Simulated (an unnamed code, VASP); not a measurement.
## Fe: VASP beside the unnamed code

```
Fe
1.0
     2.44224    0.00000    0.00000
    -1.22112    2.11505    0.00000
     0.00000    0.00000    3.85470
Fe
2
Direct
  0.33333 0.66667 0.25000
  0.66667 0.33333 0.75000
```

Change from the starting cell: volume scaled by 1.01, PAW files.

Alike in both runs: task electric field gradients; functional PBE; k mesh 17 × 17 × 10; occupations fermi-dirac, width 0.08 eV; no spin polarisation.

|  | VASP | unnamed code |
| --- | --- | --- |
| version | VASP 6.6.1 | unnamed code |
| potentials or method | VASP PAW PBE potentials, release 64 (Fe) | PAW with the unnamed code's default frozen-core files, scalar-relativistic |
| plane-wave cutoff (eV) | 520 | 420 |
| valence electrons in the cell | 16 | 32 |

The unnamed code gave:

| Item | Value |
| --- | --- |
| pressure (GPa) | 7.6 |
| largest component of the traceless stress (GPa) | 0.81 |
| Vzz of the field gradient on the site that differs most (V/Å²) | -4.1 |

Task: Estimate VASP's values.

Result: Pressure (GPa): 6.9; largest component of the traceless stress (GPa): 0.66; Vzz of the field gradient on the site that differs most (V/Å²): -7.7.

The functional is the same, so the differences come from potentials, cutoffs and numerics. The two sets of potentials don't hold the same shells in valence.

Caveats: the run has no spin polarisation. Spin polarisation is off, so any magnetic state and its effect on volume and gap are missing.

Run times:

- unnamed code: 7.1 s of wall time on 1 thread of an Arm Neoverse V1, started by `dft run input.yaml --threads 1 --pin off --max-ram 3072MiB --backend cpu --events-out ev --progress --plain --runs-dir out`.

Each time is that of a single run on a host shared with other jobs, which can slow it. A time includes anything else that the run computed. The unnamed code was a development build.
